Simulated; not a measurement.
**Sn2Ir as a strained film**

The calculation used an electronic-structure code, DFT r2SCAN, scalar-relativistic, plane waves, PAW. Run with 500 eV cutoff, 8×8×6 k-mesh, Gaussian smearing of 0.10 eV, no spin polarisation.

Starting point, cell and atoms relaxed:

```yaml
crystal:
  lattice:
    - [3.18243, 3.18243, 0.00000]
    - [-3.18243, 3.18243, 0.00000]
    - [0.00000, 0.00000, 6.36486]
  atoms:
    - { symbol: Sn, position: [0.00000, 0.50000, 0.75000] }
    - { symbol: Sn, position: [0.50000, 0.00000, 0.75000] }
    - { symbol: Sn, position: [0.50000, 0.00000, 0.25000] }
    - { symbol: Sn, position: [0.00000, 0.50000, 0.25000] }
    - { symbol: Ir, position: [0.00000, 0.00000, 0.00000] }
    - { symbol: Ir, position: [0.50000, 0.50000, 0.50000] }
```

The a-b plane is strained alike in both directions, as on a substrate, while c and the atoms relax within the symmetry that the strain leaves. Stress is positive in compression; energies are free energies at the smearing used, per atom. In a metal the modulus and the response of c depend on the k mesh and the smearing, and in simple metals such as Al they can be off by tens of per cent.

Spin–orbit coupling is left out, which can shift energies with elements as heavy as these.

```
strain (%) c (Å)  σ in plane (GPa)  ΔE (meV/atom)
      -4.5  6.7238              8.31          48.25
      -3.0  6.6022              5.30          20.79
      -1.5  6.4800              2.54           5.08
      +0.0  6.3649              0.02           0.00
      +1.5  6.2586             -2.45           4.77
      +3.0  6.1708             -5.03          19.77
      +4.5  6.0971             -7.53          45.08
```

Question: Get the biaxial modulus twice, from the stresses and from the energies of the innermost pair.

Answer: From stress: M = −Δσ/Δε = (2.54 − (-2.45)) / 0.030 = 166 GPa. Two in-plane directions each store σε/2, so the energy density is Mε²: M = (mean ΔE)/(V ε²) = 4.93 meV / (21.487 Å³ × 0.015²) × 0.16022 GPa Å³/meV = 163 GPa. The two agree.

Question: How well does Mε², with M from the stresses, predict the outermost points?

Answer: 45.1 meV predicted against 48.2 computed at -4.5 %; 45.1 meV predicted against 45.1 computed at +4.5 %. Compression costs more than stretching, the usual sign of bonds that stiffen as they shorten.

Question: How does c respond, and up to what thickness can a film with 1 % or 2 % misfit stay coherent on a thick substrate?

Answer: c answers with ε_c = −1.16 ε. In an isotropic solid that ratio is 2ν/(1 − ν), so ν = r/(2 + r) = 0.37. A film of thickness h stores Mε²h per area, 16.6 mJ/m² per nm at 1 %. The Matthews–Blakeslee balance for pure edge misfit dislocations, h = b/(8πf(1 + ν)) × (ln(h/b) + 1), with b taken as the in-plane vector a = 4.50 Å, solved by iteration, gives 4.3 nm at f = 1 % and 1.4 nm at 2 %. This is an isotropic estimate in which the moduli cancel; the real Burgers vector, glide system, anisotropy and slow kinetics can shift it by a factor of a few, mostly upward.

Wall time of the runs with 6 atoms in the input, where recorded: r2SCAN single point, 53 s; r2SCAN cell relaxation (6 runs), 4.3 to 5.6 min each. They ran on one thread of Arm Neoverse V1. Launch command: `dft run input.yaml --threads 1 --pin off --max-ram 2560MiB --backend cpu --events-out ev --progress --plain --runs-dir out`. Each time covers all that its run computed. The hosts were shared, so the times are rough. The program was a development build.
